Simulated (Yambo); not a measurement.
## AlAs: optical spectrum with PBE

AlAs:

```xyz
2
Lattice="0.0000 2.8304 2.8304 2.8304 0.0000 2.8304 2.8304 2.8304 0.0000" Properties=species:S:1:pos:R:3 pbc="T T T"
As    4.2456    4.2456    4.2456
Al    0.0000    0.0000    0.0000
```

```yaml
Program: Yambo 5.3.0
Task: optical spectrum
Functional: PBE
Potentials_or_basis: PseudoDojo 0.4.1 SR PBE standard
Cutoff: 1143 eV
Density_cutoff: 4572 eV
k_mesh: 16 × 16 × 16
Occupations: fixed
Spin: no spin polarisation
k_mesh_of_the_self-consistent_run: 16 × 16 × 16
Direction_of_the_field_or_of_q_to_0: x + y
Broadening: 0.1 eV
Kernel: none (independent particles)
Top_of_the_energy_range: 10 eV
Energy_points: 300
Correction_of_the_levels: none
Bands_in_the_response: 34
```

| Item | Value |
| --- | --- |
| Band gap on the k mesh, mean-field level | 1.44 eV, indirect (least direct gap 2.05 eV) |
| Absorption peak | 4.25 eV |
| Electronic dielectric constant along the field | 9.80 |

Dielectric function (along the field direction of the input):
```tsv
energy (eV)	real part	imaginary part
0.27	9.84	0.20
0.60	9.98	0.21
0.94	10.26	0.24
1.27	10.69	0.28
1.61	11.36	0.35
1.94	12.42	0.61
2.27	13.86	0.96
2.61	15.64	1.82
2.94	19.13	5.76
3.28	16.64	11.34
3.61	18.20	12.65
3.95	14.96	19.87
4.28	5.68	29.57
4.62	-9.68	20.67
4.95	-2.90	11.37
5.28	-1.88	11.89
5.62	-6.42	11.49
5.95	-6.69	9.41
6.29	-5.79	5.85
6.62	-4.59	5.59
6.96	-4.18	4.49
7.29	-4.78	3.79
7.63	-3.53	2.95
7.96	-3.30	3.13
8.29	-2.99	2.67
8.63	-3.13	1.79
8.96	-2.20	1.62
9.30	-2.36	1.84
9.63	-2.18	1.28
10.00	-1.91	1.18
```

It took 5.4 min on 1 thread of Arm Neoverse V1, on a shared host.

Caveat: independent-particle spectra lack excitons. A k mesh can miss the band edges.
